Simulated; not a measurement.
# ZrTiN2 (P4/mmm): a series of runs

Runs on ZrTiN2. Level: PBEsol. Tasks: band structure, phonons.

All numbers are computed with an electronic-structure code; they aren't measurements. Logs are shortened: lines on timing, memory, paths and dates and some standing lists are left out, and cuts for length are marked.

## Step 1: The structure

The structure is tetragonal, space group P4/mmm (No. 123). The conventional cell has a = 3.159 Å, b = 3.159 Å, c = 4.460 Å, α = 90.00°, β = 90.00°, γ = 90.00°. Around Zr (site symmetry 4/mmm) lie 6 N at 2.23 Å. Around Ti (site symmetry 4/mmm) lie 6 N at 2.23 Å. N (site symmetry 4/mmm) is surrounded by 2 Ti at 2.23 Å and 4 Zr at 2.23 Å. N (site symmetry 4/mmm) has 2 Zr at 2.23 Å and 4 Ti at 2.23 Å as nearest neighbours.

The cell comes from a database or a generator and needn't be the stable form of this composition.

## Step 2: Band structure, PBEsol, spin-orbit coupling, no magnetisation

Contents of input.yaml:

```yaml
crystal:
  lattice:
    - [3.158743, 0.0, 0.0]
    - [0.0, 3.158743, 0.0]
    - [0.0, 0.0, 4.459663]
  atoms:
    - { symbol: Zr, position: [0.0, 0.0, 0.0] }
    - { symbol: Ti, position: [0.5, 0.5, 0.5] }
    - { symbol: "N", position: [0.5, 0.5, 0.0] }
    - { symbol: "N", position: [0.0, 0.0, 0.5] }
hamiltonian:
  xc: pbesol
  pseudopotentials: { kind: paw_fr }
magnetization:
  noncollinear: true
  spin_orbit: true
kpoints:
  mp_grid: { grid: [8, 8, 6] }
  band_path:
    path:
      - [[0.0, 0.0, 0.0], [0.0, 0.5, 0.0], [0.5, 0.5, 0.0], [0.0, 0.0, 0.0], [0.0, 0.0, 0.5], [0.0, 0.5, 0.5], [0.5, 0.5, 0.5], [0.0, 0.0, 0.5]]
      - [[0.0, 0.5, 0.0], [0.0, 0.5, 0.5]]
      - [[0.5, 0.5, 0.0], [0.5, 0.5, 0.5]]
    npoints: 14
scf:
  occupations: { method: fermi_dirac, width: 0.05 }
  n_extra_bands: 10
output:
  forces: true
  stress: true
  eigenvalues: true
  fatbands: false
```

Potentials or basis: built-in PAW.

Run with:

```console
$ dft run input.yaml --threads 2 --pin off --max-ram 5632MiB --backend cpu --events-out ev --progress --plain --runs-dir out
```

Log:

```text
Warning: RAYON_NUM_THREADS=2 ignored (pool sized by the plan → 2); use --threads N
scf.n_extra_bands = 10 over 34 filled bands (N_el = 34.0): the run solves 44 bands
Engine: dft, aarch64-unknown-linux-gnu
Pseudopotentials: kind: paw_fr
Pseudopotential: Zr, paw_fr, valence charge 12, recommended cutoff 420 eV (normal), Zr.paw#standard-fr
Pseudopotential: Ti, paw_fr, valence charge 12, recommended cutoff 420 eV (normal), Ti.paw#standard-fr
Pseudopotential: N, paw_fr, valence charge 5, recommended cutoff 420 eV (normal), N.paw#standard-fr
Functional definition: PBEsol
  exchange = pbesol_x
  correlation = pbesol_c
non-collinear run that drives no moment, with spin-orbit: no starting moment large enough to seed its density (crystal.atoms[].spin), no starting occupations that ask for one, no magnetisation constraint and no magnetic field, so the semilocal B_xc is pinned to zero
Crystal: 4 atoms, lattice volume = 44.497 Å³
Basis set: ecut = 420 eV, 855 PW (Γ), exchange–correlation on 48×48×60 points (8 copies of the dense FFT grid, shifted against one another)
Bands: 44, of which v1, the nominal top of the filled ones, is band 34 counted from 1 (33 counted from 0)
Symmetry: 16 space group operations + 16 with time reversal
Magnetic group: BNS 123.340 (UNI 1000), of the structure as read, at distance tolerance 3.5e-5 Å
k-points: 60 of 384
Projection manifold: j_resolved (fully-relativistic pseudo-atomic orbitals)
Non-local potential: Zr, projectors of the file, l = 0: 3, l = 1: 4, l = 2: 4, l = 3: 4
Non-local potential: Ti, projectors of the file, l = 0: 3, l = 1: 4, l = 2: 6, l = 3: 2
Non-local potential: N, projectors of the file, l = 0: 2, l = 1: 4, l = 2: 2
PAW form: soft (Blöchl's): semilocal exchange-correlation on the pseudo side does not see the compensation charge
PAW frozen core: Zr, regenerated for the run's functional, and the local potential with it (the file was generated under x = pbe(κ = 0.804, μ = 0.2195149727645171), c = pbe(β = 0.06672455060314922))
PAW frozen core: Ti, regenerated for the run's functional, and the local potential with it (the file was generated under x = pbe(κ = 0.804, μ = 0.2195149727645171), c = pbe(β = 0.06672455060314922))
PAW frozen core: N, regenerated for the run's functional, and the local potential with it (the file was generated under x = pbe(κ = 0.804, μ = 0.2195149727645171), c = pbe(β = 0.06672455060314922))
PAW one-centre angular grid: Zr, 590 points (default); XC on 64 Gauss nodes
PAW one-centre angular grid: Ti, 590 points (default); XC on 96 Gauss nodes
PAW one-centre angular grid: N, 110 points (default); XC on 64 Gauss nodes
Initial density: superposition of atomic densities (chi_scale 0.1, normalization cell, long waves kept (reshape's long-wave potential 0.00 eV rms))
Initial wavefunctions: pseudopotential atomic-orbital guess
Functional: x = pbesol(κ = 0.804, μ = 0.12345679012345678), c = pbesol(β = 0.046)
SCF iter   1: F=—  HF=-7368.141557 eV  |F-HF|=—  |Δ(HF+E_count)|=         —  Δρ=6.52e-2  dr2=2.98e0  dr2_m=0.00e0 (ungated)  ethr=3.10e-3  |M|=0.00e0 ∫|m|=0.00e0 μB  |m|>n=0.0e0 m-floor=0.0e0 τ_xc=0.0e0  β_m=0.30  ⟨swp⟩=4.5  Hψ=5702  notcnv=0  defer=8
preconditioner: auto → Kerker (q_TF=auto, 2.609 Å⁻¹)  [metal: Δε(μ)=0.021 eV  Ē_g=9.185 eV  σ=0.050 eV  W_gap=0.10  n_scr=14 (ndim 8)  ℏωp=23.6 eV  f_vac=0.000  D(μ)=2.02/eV (n_scr^D=20)]
spin=Noncollinear: Kerker preconditioning applied to the charge; magnetization (m_x, m_y, m_z) channels mix plain (no charge-response kernel on spin).
SCF iter   2: F=—  HF=-7367.760550 eV  |F-HF|=—  |Δ(HF+E_count)|=   3.81e-1  Δρ=3.24e-2  dr2=5.04e-1  dr2_m=0.00e0 (ungated)  ethr=3.10e-3  |M|=0.00e0 ∫|m|=0.00e0 μB  |m|>n=0.0e0 m-floor=0.0e0 τ_xc=0.0e0  β_m=0.39  ⟨swp⟩=2.8  Hψ=2273  notcnv=0  defer=130
SCF iter   3: F=—  HF=-7367.710259 eV  |F-HF|=—  |Δ(HF+E_count)|=   5.03e-2  Δρ=1.90e-2  dr2=8.43e-2  dr2_m=0.00e0 (ungated)  ethr=1.48e-3  |M|=0.00e0 ∫|m|=0.00e0 μB  |m|>n=0.0e0 m-floor=0.0e0 τ_xc=0.0e0  β_m=0.69  ⟨swp⟩=2.2  Hψ=1711  notcnv=0  defer=134
SCF iter   4: F=—  HF=-7367.703416 eV  |F-HF|=—  |Δ(HF+E_count)|=   6.84e-3  Δρ=3.48e-3  dr2=7.30e-3  dr2_m=0.00e0 (ungated)  ethr=2.48e-4  |M|=0.00e0 ∫|m|=0.00e0 μB  |m|>n=0.0e0 m-floor=0.0e0 τ_xc=0.0e0  β_m=0.68  ⟨swp⟩=3.2  Hψ=2637  notcnv=0  defer=120
SCF iter   5: F=—  HF=-7367.702251 eV  |F-HF|=—  |Δ(HF+E_count)|=   1.16e-3  Δρ=1.05e-3  dr2=3.17e-4  dr2_m=0.00e0 (ungated)  ethr=2.15e-5  |M|=0.00e0 ∫|m|=0.00e0 μB  |m|>n=0.0e0 m-floor=0.0e0 τ_xc=0.0e0  β_m=0.84  ⟨swp⟩=2.0  Hψ=1910  notcnv=0  defer=116
SCF iter   6: F=—  HF=-7367.702272 eV  |F-HF|=—  |Δ(HF+E_count)|=   2.11e-5  Δρ=3.91e-4  dr2=8.51e-5  dr2_m=0.00e0 (ungated)  ethr=9.32e-7  |M|=0.00e0 ∫|m|=0.00e0 μB  |m|>n=0.0e0 m-floor=0.0e0 τ_xc=0.0e0  β_m=0.92  ⟨swp⟩=2.2  Hψ=1973  notcnv=0  defer=116
SCF iter   7: F=—  HF=-7367.702259 eV  |F-HF|=—  |Δ(HF+E_count)|=   1.35e-5  Δρ=1.50e-4  dr2=1.26e-5  dr2_m=0.00e0 (ungated)  ethr=2.50e-7  |M|=0.00e0 ∫|m|=0.00e0 μB  |m|>n=0.0e0 m-floor=0.0e0 τ_xc=0.0e0  β_m=0.93  ⟨swp⟩=2.3  Hψ=2146  notcnv=0  defer=118
SCF iter   8: F=—  HF=-7367.702257 eV  |F-HF|=—  |Δ(HF+E_count)|=   1.77e-6  Δρ=2.72e-5  dr2=4.19e-7  dr2_m=0.00e0 (ungated)  ethr=3.72e-8  |M|=0.00e0 ∫|m|=0.00e0 μB  |m|>n=0.0e0 m-floor=0.0e0 τ_xc=0.0e0  β_m=0.96  ⟨swp⟩=1.9  Hψ=1399  notcnv=0  defer=118
SCF iter   9: F=-7367.702257 eV  HF=-7367.702257 eV  |F-HF|=3.12e-8  |Δ(HF+E_count)|=   8.82e-8  Δρ=7.01e-6  dr2=4.03e-8  dr2_m=0.00e0 (ungated)  ethr=2.94e-10  |M|=0.00e0 ∫|m|=0.00e0 μB  |m|>n=0.0e0 m-floor=0.0e0 τ_xc=0.0e0  ⟨swp⟩=8.6  Hψ=5076  notcnv=0
SCF 1 converged in 9 iterations: F = -7367.702257 eV  dr2 = 4.03e-8
NSCF: frozen V_eff on 129 k-points
SCF converged after 9 iterations
Magnetization: |M| = 0.0000 μB,  M = (+0.0000, +0.0000, +0.0000) μB
Absolute magnetization: 0.0000 μB (∫|m|)
  site 0: m = (+0.0000, +0.0000, +0.0000) μB, |m| = 0.0000 μB  (R = 0.92 Å)
  site 1: m = (+0.0000, +0.0000, +0.0000) μB, |m| = 0.0000 μB  (R = 0.92 Å)
  site 2: m = (+0.0000, +0.0000, +0.0000) μB, |m| = 0.0000 μB  (R = 0.92 Å)
  site 3: m = (+0.0000, +0.0000, +0.0000) μB, |m| = 0.0000 μB  (R = 0.92 Å)
Free energy (F): -7367.702257 eV
Harris-Foulkes:  -7367.702257 eV  (|F-HF|=3.12e-8)
Internal energy: -7367.680906 eV  (E = F + TS)
E sigma→0 (E₀):  -7367.691581 eV
Entropy (-TS):   -0.021351 eV (-5.338 meV/atom)
Fermi energy:    16.637076 eV
--- Per-component energies (eV) ---
  E_band       = -137.201633
  E_kinetic    = 869.421479
  E_local      = -1468.386087  (includes V_loc(G=0)·N_el)
  E_nonlocal   = 177.779135
  E_hartree    = 520.106427
  E_xc         = -379.796626
  E_vxc        = -468.708207  (∫ρ·V_xc dr)
  E_paw        = -4166.342415  (= ΣΔE_a)
  E_vpaw       = -287.518965  (= ΣTr[D̂ρ^β])
  E_aug_tail   = 0.000336  (compensation charges beyond the density's cutoff)
  E_ewald      = -2920.825735
  E_core_change = 0.362579  (= ΣΔE_core)
  E_smearing   = -0.021351  (= −TS)
  E_closure    = -0.000000  (closes the sum)
  Σ components = -7367.702257   (vs F -7367.702257, Δ=0.00e0)
--- Forces (eV/Å), atoms counted from 1 ---
  atom   1  Zr     0.00000000     0.00000000     0.00000000
  atom   2  Ti     0.00000000     0.00000000     0.00000000
  atom   3  N      0.00000000    -0.00000000     0.00000000
  atom   4  N     -0.00000000    -0.00000000     0.00000000
  max |Σ_I F_I| component: 1.18e-29 eV/Å
--- Stress (GPa, compression-positive) ---
      -10.151277       0.000000       0.000000
        0.000000     -10.151277       0.000000
        0.000000       0.000000      -9.555287
  P = ⅓ Tr σ = -9.9526 GPa (-99.526 kbar)
--- Band table (eV; the first three rows and the last of 60) ---
  k-point 0: bands = ["-41.0091", "-41.0091", "-32.4617", "-32.4617", "-17.7786", "-17.7786", "-17.1486", "-17.1486", "-17.0827", "-17.0827", "-11.6910", "-11.6910", "-10.0375", "-10.0375", "-9.8052", "-9.8052", "0.3106", "0.3106", "1.2014", "1.2014", "11.6339", "11.6339", "13.5017", "13.5017", "13.5401", "13.5401", "13.6252", "13.6252", "14.3488", "14.3488", "14.3912", "14.3912", "14.4424", "14.4424", "16.1480", "16.1480", "16.1633", "16.1633", "16.2093", "16.2093", "17.3233", "17.3233", "17.4738", "17.4738"]
  k-point 1: bands = ["-41.0090", "-41.0090", "-32.4618", "-32.4618", "-17.7782", "-17.7782", "-17.1483", "-17.1483", "-17.0823", "-17.0823", "-11.7017", "-11.7017", "-10.0575", "-10.0575", "-9.8057", "-9.8057", "0.4769", "0.4769", "1.2899", "1.2899", "11.3179", "11.3179", "13.2918", "13.2918", "13.4918", "13.4918", "13.5674", "13.5674", "13.6348", "13.6348", "14.0498", "14.0498", "14.0897", "14.0897", "15.9570", "15.9570", "16.6544", "16.6544", "16.6803", "16.6803", "17.3602", "17.3602", "18.2082", "18.2082"]
  k-point 2: bands = ["-41.0088", "-41.0088", "-32.4620", "-32.4620", "-17.7775", "-17.7775", "-17.1478", "-17.1478", "-17.0815", "-17.0815", "-11.7234", "-11.7234", "-10.0958", "-10.0958", "-9.8064", "-9.8064", "0.8219", "0.8219", "1.4885", "1.4885", "10.7854", "10.7854", "11.7025", "11.7025", "13.3922", "13.3922", "13.4468", "13.4468", "13.6453", "13.6453", "13.7079", "13.7079", "14.0116", "14.0116", "15.3789", "15.3789", "17.4374", "17.4374", "17.5270", "17.5270", "17.5532", "17.5532", "18.8666", "18.8666"]
  k-point 59: bands = ["-40.9752", "-40.9752", "-32.3288", "-32.3288", "-17.8679", "-17.8679", "-17.2460", "-17.2460", "-17.1792", "-17.1792", "-12.0273", "-12.0273", "-10.4469", "-10.4469", "-10.2190", "-10.2190", "1.2354", "1.2354", "2.2502", "2.2502", "11.1038", "11.1038", "11.1270", "11.1270", "11.4049", "11.4049", "11.4316", "11.4316", "12.2814", "12.2814", "12.4644", "12.4644", "17.1772", "17.1772", "17.1859", "17.1859", "18.2882", "18.2882", "18.3307", "18.3307", "18.5612", "18.5612", "18.9469", "18.9469"]
```

Wall time 32 s (2 threads of Arm Neoverse V1, shared host); peak memory 0.6 GiB.

What came out:

```yaml
Free_energy: -7367.7023 eV
Pressure: -10.0 GPa
Band_gap_on_the_k_mesh: none (metal or under the smearing width)
```

Levels at the corners of the path, in eV from the Fermi level:
```csv
point,band 32,band 33,band 34,band 35,band 36,band 37,band 38,band 39,band 40,band 41
Γ,-2.25,-2.19,-2.19,-0.49,-0.49,-0.47,-0.47,-0.43,-0.43,0.69
X,-4.03,0.63,0.63,1.13,1.13,1.36,1.36,2.17,2.17,2.35
M,-3.01,-2.89,-2.89,-2.56,-2.56,1.51,1.51,1.92,1.92,2.07
Γ,-2.25,-2.19,-2.19,-0.49,-0.49,-0.47,-0.47,-0.43,-0.43,0.69
Z,-3.06,-2.22,-2.22,-1.76,-1.76,0.84,0.84,1.34,1.34,1.36
R,-5.02,1.36,1.36,1.47,1.47,1.66,1.66,3.42,3.42,3.58
A,-4.17,0.54,0.54,0.55,0.55,1.65,1.65,1.69,1.69,1.92
Z,-3.06,-2.22,-2.22,-1.76,-1.76,0.84,0.84,1.34,1.34,1.36
X,-4.03,0.63,0.63,1.13,1.13,1.36,1.36,2.17,2.17,2.35
R,-5.02,1.36,1.36,1.47,1.47,1.66,1.66,3.42,3.42,3.58
M,-3.01,-2.89,-2.89,-2.56,-2.56,1.51,1.51,1.92,1.92,2.07
A,-4.17,0.54,0.54,0.55,0.55,1.65,1.65,1.69,1.69,1.92
```

Caveat: the pressure holds a Pulay correction of +0.4 GPa for the finite cutoff; the PAW data sets come from PBE, with cores solved anew for the run's functional, which leaves a small shift of forces and pressure.

(Continued in part 2 of 2.)
